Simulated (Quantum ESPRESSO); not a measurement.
# GeS2: equation of state with LDA

The system is GeS2.

```xyz
6
Lattice="3.4873 0.0000 0.0000 0.0000 3.4873 0.0000 0.0000 0.0000 11.3804" Properties=species:S:1:pos:R:3 pbc="T T T"
Ge    1.7437    1.7437    0.0000
Ge    0.0000    0.0000    5.6902
S     1.7437    0.0000    1.4050
S     1.7437    0.0000    7.0952
S     0.0000    1.7437    4.2852
S     0.0000    1.7437    9.9754
```

Measurements of this composition are mostly on another form, of space group No. 14.

```yaml
Program: Quantum ESPRESSO 7.5
Task: equation of state
Functional: LDA
Potentials_or_basis: GBRV 1.5 LDA
Cutoff: 612 eV
Density_cutoff: 4898 eV
k_mesh: 8 × 8 × 3
Occupations: fermi-dirac, width 0.05 eV
Spin: no spin polarisation
Form_of_the_LDA_correlation: PZ81
Mixing_beta: 0.5
Most_SCF_iterations: 120
SCF_threshold: 1.2e-09 Ry
```

```json
{"Equilibrium volume": "22.45 Å³/atom", "Bulk modulus at fixed shape and positions": "75 GPa", "Pressure derivative of the bulk modulus": "4.6"}
```

Energy against volume, from the lowest point:
```
volume (Å³/atom)  energy (meV/atom)
          21.683               6.41
          22.145               0.79
          22.606               0.00
          23.067               3.52
          23.529              10.87
          23.990              21.64
          24.451              35.47
```

All runs of the series together: 4.5 min on 2 threads of Intel(R) Xeon(R) 6975P-C (Granite Rapids) (shared host).

Caveat: the cell was scaled at fixed shape and fractional positions, which overstates the stiffness of a crystal with free parameters, most of all of layers and chains.
